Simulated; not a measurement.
**TaTiAlC: what symmetry allows forces and stress to be**

```
Ti Ta Al C
1.0
     3.24326    0.00000    0.00000
    -1.62163    2.80874    0.00000
     0.00000    0.00000   14.11982
Ti Ta Al C
2 2 2 2
Direct
  0.66667 0.33333 0.92046
  0.33333 0.66667 0.08224
  0.33333 0.66667 0.37239
  0.66667 0.33333 0.61436
  0.33333 0.66667 0.75495
  0.66667 0.33333 0.26899
  0.00000 0.00000 0.49550
  0.00000 0.00000 0.99110
```

Theory: DFT PBE, scalar-relativistic, plane waves, PAW.

Settings: cutoff 420 eV, Γ-centred mesh 12×12×4 on the computed 8-atom cell, Gaussian smearing of 0.10 eV; no spin polarisation.

This distorted cell has space group P3m1, with 6 operations.

**Question.** Without a calculation: in which directions can each atom feel a force?

**Answer.** A force must be left unchanged by every operation that keeps its atom in place, so it lies in the space that those operations leave fixed. Atoms that the group maps onto each other feel forces of one size.
```json
{"atom": "Ti1", "site symmetry": "3m.", "operations at the site": "6", "equivalent to atom": "1", "allowed force (Cartesian)": "along (0.00, 0.00, 1.00)"}
{"atom": "Ti2", "site symmetry": "3m.", "operations at the site": "6", "equivalent to atom": "2", "allowed force (Cartesian)": "along (0.00, 0.00, 1.00)"}
{"atom": "Ta3", "site symmetry": "3m.", "operations at the site": "6", "equivalent to atom": "3", "allowed force (Cartesian)": "along (0.00, 0.00, 1.00)"}
{"atom": "Ta4", "site symmetry": "3m.", "operations at the site": "6", "equivalent to atom": "4", "allowed force (Cartesian)": "along (0.00, 0.00, 1.00)"}
{"atom": "Al5", "site symmetry": "3m.", "operations at the site": "6", "equivalent to atom": "5", "allowed force (Cartesian)": "along (0.00, 0.00, 1.00)"}
{"atom": "Al6", "site symmetry": "3m.", "operations at the site": "6", "equivalent to atom": "6", "allowed force (Cartesian)": "along (0.00, 0.00, 1.00)"}
{"atom": "C7", "site symmetry": "3m.", "operations at the site": "6", "equivalent to atom": "7", "allowed force (Cartesian)": "along (0.00, 0.00, 1.00)"}
{"atom": "C8", "site symmetry": "3m.", "operations at the site": "6", "equivalent to atom": "8", "allowed force (Cartesian)": "along (0.00, 0.00, 1.00)"}
```

That leaves 8 independent force components of 24, tied by 1 condition that the forces sum to zero, so 7 remain. A relaxation in this cell that keeps the symmetry moves the atoms in these directions alone.

**Question.** And the stress tensor?

**Answer.** It must be invariant under the point group, which leaves 2 independent components: yz, xz, xy vanish; xx = yy.

**Question.** Do the computed values obey this?

**Answer.** Yes. Forces (eV/Å):
```
Ti1  0.000  0.000 -0.501
Ti2  0.000  0.000 -0.360
Ta3  0.000  0.000 11.322
Ta4  0.000  0.000 -5.249
Al5  0.000  0.000  1.295
Al6  0.000  0.000 -8.093
C7   0.000  0.000 -0.030
C8   0.000  0.000  1.617
```

Stress (GPa, compression positive, xx yy zz yz xz xy): -10.70 -10.70 -10.43 0.00 0.00 0.00. The program imposes the same operations on density, forces and stress, so this confirms the analysis and is no independent test of the calculation.

Spin–orbit coupling is left out, which can shift energies with elements as heavy as these.

Cost: 1 run of about 0.94 core-minutes, on Intel Xeon Processor @ 2.50GHz (Skylake/Cascade Lake) (shared hosts).